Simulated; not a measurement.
A surface is cut from this relaxed crystal of Hf$_{3}$N$_{2}$:

```
Hf N
1.0
     1.61304    0.93129    7.79384
    -1.61304    0.93129    7.79384
     0.00000   -1.86257    7.79384
Hf N
3 2
Direct
  0.77927 0.77927 0.77927
  0.22073 0.22073 0.22073
  0.00000 0.00000 0.00000
  0.61149 0.61149 0.61149
  0.38851 0.38851 0.38851
```

Miller indices refer to the conventional cell of R-3m (No. 166), a = 3.226 Å, b = 3.226 Å, c = 23.382 Å, α = 90.00°, β = 90.00°, γ = 120.00°.

The (012) slab of 20 planes, 10.3 Å thick with 15 Å of vacuum as cut; outer planes Hf (top) and N (bottom).

The calculation used an electronic-structure code, DFT PBE, scalar-relativistic, plane waves, PAW. Settings: cutoff 420 eV, Γ-centred mesh 11×5×1 on the computed 20-atom cell, Gaussian smearing of 0.10 eV; no spin polarisation. The cell repeats along c with a dipole correction in the vacuum.

The slab's inner planes relax by over 3 % too, so it holds no bulk-like region.

Results for the relaxed slab:

```
Surface energy (mean of both faces)   : 2.17 J/m²
Work function                         : 3.44 eV (top), 4.32 eV (bottom)
Dipole of the slab along +c, per cell : 0.12 e·Å
```

Relaxation lowers the energy by 0.567 J/m² a face; the largest move is 0.319 Å.

```
plane (bottom to top)  atoms  spacing to next, bulk (Å)  relaxed (Å)  change (%)
                    1      N                      0.594        0.334       -43.8
                    2     Hf                      0.318        0.457       +43.7
                    3     Hf                      0.594        0.504       -15.2
                    4      N                      0.606        0.469       -22.6
                    5     Hf                      0.606        0.699       +15.4
                    6      N                      0.594        0.583        -1.8
                    7     Hf                      0.318        0.408       +28.4
                    8     Hf                      0.594        0.534       -10.1
                    9      N                      0.606        0.590        -2.6
                   10     Hf                      0.606        0.551        -9.1
                   11      N                      0.594        0.637        +7.3
                   12     Hf                      0.318        0.380       +19.4
                   13     Hf                      0.594        0.568        -4.4
                   14      N                      0.606        0.549        -9.3
                   15     Hf                      0.606        0.604        -0.2
                   16      N                      0.594        0.591        -0.4
                   17     Hf                      0.318        0.337        +5.9
                   18     Hf                      0.594        0.657       +10.7
                   19      N                      0.606        0.422       -30.3
                   20     Hf
```

With no bulk-like middle, the error of these values can't be bounded.

Spin-orbit coupling is left out, which matters for the bands of heavy elements. Hf3N2 comes from a database of computed cells and wasn't matched to a measured crystal.

γ = (E_slab − N·E_bulk)/2A = 7.010 eV / (2 × 25.85 Å²) = 135.6 meV/Å² = 2.17 J/m², with N = 20 atoms. The cut crosses 5 bonds a cell (neighbours within 10 % of the shortest distances), so each costs 1.40 eV on this count. The top two spacings change in opposite senses (-30.3 and +10.7 %). The faces differ by 0.87 eV because the slab carries a dipole: a dipole layer of p per area A shifts the vacuum level by e·p/(ε0·A) = 180.95 V·Å × 0.1248 e·Å / 25.85 Å² = 0.87 eV.

The two faces differ chiefly in which element lies outermost. Nitrogen is the more electronegative partner and draws charge from hafnium, so an outer N plane puts negative charge on the vacuum side and raises the work function to 4.32 eV, while an outer Hf plane does the reverse and gives 3.44 eV. Both terminating planes sink inwards, as expected when atoms that have lost neighbours strengthen their remaining Hf–N bonds; this probably also flattens the surface dipole.

Below them the relaxation follows the chemistry of the layers. All four Hf–Hf spacings widen, most near the N face and least near the Hf face, whereas the Hf–N spacings shrink except between planes 5 and 6, 11 and 12, and 18 and 19. This suggests that hafnium shifts towards nitrogen at the expense of the closely stacked metal planes. Because those planes lie so close together, large percentage changes mean only modest displacements, not equally large changes in bond length. The mean surface energy doesn't show which termination is cheaper.

Wall times, where recorded: PBE single point (2 runs, 5 to 20 atoms), 6.6 to 33 s each; PBE cell relaxation (5 atoms), 49 s; PBE relaxation (20 atoms), 3.6 min. They ran on 8 threads of Intel Xeon 6975P-C (Granite Rapids). Launch command: `dft run input.yaml --threads 8 --pin off --max-ram 15360MiB --backend cpu --events-out ev --progress --plain --runs-dir out`. The times give a sense of scale, and aren't a controlled comparison. The hosts were shared, and the program was a development build.
